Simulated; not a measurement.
## InRh: changes ranked by their effect on the pressure

```
CELL_PARAMETERS angstrom
3.20968 0.00000 0.00000
0.00000 3.20968 0.00000
0.00000 0.00000 3.20968
ATOMIC_POSITIONS crystal
In 0.00000 0.00000 0.00000
Rh 0.50000 0.50000 0.50000
```

Atoms are numbered in the order listed.

Structure from Materials Project entry mp-899 (possibly hypothetical), not relaxed further.

Level of theory: DFT, r2SCAN, all-electron LAPW, scalar-relativistic.

Settings: a Γ-centred 11×11×11 k mesh, Fermi–Dirac smearing of 0.03 eV, basis error target 0.25 meV/atom, no spin polarisation.

Spin–orbit coupling is off unless a change turns it on.

In this reference run the pressure is -0.8 GPa (positive in compression). Each change below is made alone, on the same k mesh, with fractional coordinates held unless an atom is moved; x, y and z are the Cartesian axes.

Task: One change shifts the pressure by +0.9 GPa. Which?
A. volume scaled by 0.975
B. z strained by -2 % at fixed volume
C. equal xy, yz and zx engineering shear strains of +4 %
D. volume scaled by 1.025

Result: C. The others give: z strained by -2 % at fixed volume, 0.0 GPa; volume scaled by 1.025, -3.9 GPa; volume scaled by 0.975, +4.5 GPa.

Run times: 5 timed runs behind this (inputs of 2 atoms) took 27 to 46 s of wall time each (median 35 s), on one thread (processor not recorded). Launch command of the longest: `dft run input.yaml --threads 1 --pin off --max-ram 2048MiB --backend cpu --events-out ev --progress --plain --runs-dir out`. The program was a development build.
